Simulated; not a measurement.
**Sb2Ru: pressure against volume**

A database entry relaxed whole under r2SCAN (Pnnm):

```xyz
6
Lattice="5.9800 0.0000 0.0000 0.0000 6.7119 0.0000 0.0000 0.0000 3.2161" Properties=species:S:1:pos:R:3 pbc="T T T"
Sb    1.0929    2.4086    0.0000
Sb    4.8871    4.3033    0.0000
Sb    4.0829    0.9473    1.6080
Sb    1.8971    5.7646    1.6080
Ru    0.0000    0.0000    0.0000
Ru    2.9900    3.3560    1.6080
```

The cell was scaled uniformly, its shape held, and the atoms relaxed at each volume with plane-wave PAW DFT (r2SCAN, 500 eV, 6×5×10 Γ-centred mesh, fermi-dirac occupations of width 0.100 eV; no spin, no spin-orbit coupling). One row is withheld.

```
volume (Å³/atom)  energy over the lowest (meV/atom)  pressure (GPa)
          20.223                               34.6            9.19
          20.653                               14.7            5.76
          21.084                                3.5            2.71
          21.514                                0.0            0.01
          21.944                                3.4           -2.39
          22.375                                  ?               ?
          22.805                               27.7           -6.41
```

Question: Fit the pressures of the other rows to the third-order Birch-Murnaghan form.

Answer: With f = [(V₀/V)^(2/3) − 1]/2 and P = 3B₀f(1 + 2f)^(5/2)[1 + 3(B₀′ − 4)f/2], least squares gives V₀ = 21.52 Å³ an atom, B₀ = 127 GPa and B₀′ = 4.9; the rows miss the fit by less than 0.01 GPa. The slope of the energies differs from these pressures by 0.06 GPa.

Question: What does the withheld row hold?

Answer: The fit gives -4.52 GPa at 22.375 Å³; the run gave -4.52 GPa and 12.9 meV an atom.

Caveats: the shape of the cell was held, so B₀ is an upper bound where the axes differ in stiffness; 0 K, fixed nuclei; the symmetry was kept, and this need not be the phase that is stable at 0 K; one mesh for all volumes; pressure is positive in compression.

Time and hardware: 8 timed runs behind this (inputs of 6 atoms) took 47 to 85 s of wall time each (median 70 s), on 2 threads of AMD EPYC 9R14 (Zen 4). Launch command: `dft run input.yaml --threads 2 --pin off --max-ram 5632MiB --backend cpu --events-out ev --progress --plain --runs-dir out`. The hosts were shared, so the times are rough. The program was a development build.
